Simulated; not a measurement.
input.yaml

```yaml
crystal:
  lattice:
    - [-0.066909924, 3.3871810821, 3.3871810821]
    - [3.3202711582, 0.0, 3.3202711582]
    - [3.3202711582, 3.3202711582, 0.0]
  atoms:
    - { symbol: Li, position: [0.7280347405, 0.7573217532, 0.7573217532] }
    - { symbol: Li, position: [0.5, 0.5, 0.5] }
    - { symbol: Li, position: [0.2719652595, 0.2426782468, 0.2426782468] }
    - { symbol: Bi, position: [0.0, 0.0, 0.0] }
basis:
  ecutwfc: 420
kpoints:
  mp_grid: { grid: [10, 10, 10] }
hamiltonian:
  xc: pbesol
scf:
  occupations: { method: gaussian, width: 0.05 }
output:
  forces: true
  stress: true
  eigenvalues: true
```

Command:
```bash
dft run input.yaml --threads 1 --pin off --max-ram 1331MiB --backend cpu --events-out ev --progress --plain --runs-dir out
```

All numbers below come from DFT PBEsol, scalar-relativistic, plane waves, PAW.

From the run's log, abridged (final results; tables in files aren't shown):

```
SCF 1 converged in 6 iterations: F = -12853.231715 eV  dr2 = 3.23e-9
SCF converged after 6 iterations
Free energy (F): -12853.231715 eV
Harris-Foulkes:  -12853.231715 eV  (|F-HF|=1.63e-9)
Internal energy: -12853.231715 eV  (E = F + TS)
E sigma→0 (E₀):  -12853.231715 eV
Entropy (-TS):    0.000000 eV ( 0.000 meV/atom)
Fermi energy:    6.193520 eV
--- Per-component energies (eV) ---
  E_band       = -384.569615
  E_kinetic    = 370.285348
  E_local      = -2053.421732  (includes V_loc(G=0)·N_el)
  E_nonlocal   = 459.911053
  E_hartree    = 673.594038
  E_xc         = -181.612861
  E_vxc        = -185.119307  (∫ρ·V_xc dr)
  E_paw        = -10569.391665  (= ΣΔE_a)
  E_vpaw       = -323.410899  (= ΣTr[D̂ρ^β])
  E_aug_tail   = -0.000411  (compensation charges beyond the density's cutoff)
  E_ewald      = -1552.685237
  E_core_change = 0.089752  (= ΣΔE_core)
  E_smearing   =  0.000000  (= −TS)
--- Forces (eV/Å), atoms counted from 1 ---
  atom   1  Li    -0.12257373     0.12257373     0.12257373
  atom   2  Li     0.00000000     0.00000000     0.00000000
  atom   3  Li     0.12257373    -0.12257373    -0.12257373
  atom   4  Bi     0.00000000     0.00000000     0.00000000
--- Stress (GPa, compression-positive) ---
       -0.663973       0.910205       0.910205
        0.910205      -0.663973      -0.910205
        0.910205      -0.910205      -0.663973
  P = ⅓ Tr σ = -0.6640 GPa (-6.640 kbar)
--- Band table (eV; the first three rows and the last of 116) ---
  k-point 0: bands = ["-40.5506", "-39.7877", "-39.7805", "-15.9090", "-15.8974", "-15.8974", "-15.8753", "-15.8753", "-4.7752", "5.6921", "6.0579", "6.0579", "6.8885", "8.7265", "8.9542", "8.9542"]
  k-point 1: bands = ["-40.5505", "-39.7876", "-39.7806", "-15.9085", "-15.8972", "-15.8970", "-15.8753", "-15.8749", "-4.7355", "5.1025", "5.6552", "5.9583", "7.3542", "8.9487", "9.0744", "9.4045"]
  k-point 2: bands = ["-40.5505", "-39.7871", "-39.7812", "-15.9072", "-15.8968", "-15.8961", "-15.8754", "-15.8739", "-4.6265", "3.9403", "5.4496", "5.7479", "7.5288", "8.8890", "9.0655", "10.0320"]
  k-point 115: bands = ["-40.5504", "-39.7853", "-39.7829", "-15.9043", "-15.8917", "-15.8917", "-15.8767", "-15.8767", "-4.3548", "2.0301", "5.3970", "5.3970", "7.6986", "8.2465", "8.2465", "11.4286"]
```

The run converged.

Spin–orbit coupling is left out, which can shift energies with elements as heavy as these.

The PBEsol single point behind this (4 atoms in its input) took 11 s on one thread (processor not recorded). The program was a development build.
